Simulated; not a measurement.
GdBi:

```
Bi Gd
1.0
     0.00000    3.19415    3.19415
     3.19415    0.00000    3.19415
     3.19415    3.19415    0.00000
Bi Gd
1 1
Cartesian
  3.1941 3.1941 3.1941
  0.0000 0.0000 0.0000
```

The cell is a database's computed one.

Base run:

| Property | Result |
| --- | --- |
| Program | unnamed code |
| Functional | r2SCAN |
| Potentials or basis | all-electron LAPW, scalar-relativistic |
| Cutoff | 200 eV |
| Density cutoff | 799 eV |
| Basis error allowed | 0.001 eV/atom |
| k mesh | 7 × 7 × 7 |
| Occupations | fermi-dirac, width 0.05 eV |
| Spin | collinear spin, ferromagnetic start |
| Starting moments | [0.0, 7.0] μB |

Its results: pressure -0.2 GPa; net moment 7.01 μB per cell; site moments Bi -0.10; Gd +7.08 μB.

Q: The run is repeated on the same cell with these changes: functional from r2SCAN to PBEsol; hubbard terms from none to Gd f U = 2 eV. What comes out?

A: Pressure -2.4 GPa; net moment 7.00 μB per cell; site moments Bi -0.07; Gd +7.04 μB.

Several settings changed at once, so the effect can't be laid on one alone.

Caveats: an open f shell can end in a state above the lowest; the magnetic state may not be the lowest (some runs); U is the effective U less J, on atomic orbitals that reach past the spheres (some runs).

Not every run made on this cell is shown here.

Of two timed runs behind this (inputs of 2 atoms), the shorter took 14 s of wall time and the longer 37 s, on 2 threads of Arm Neoverse V2. Among them: r2SCAN band structure, 37 s. Launch command: `dft run input.yaml --threads 2 --pin off --max-ram 6144MiB --backend cpu --events-out ev --progress --plain --runs-dir out`. The hosts were shared, and the program was a development build.
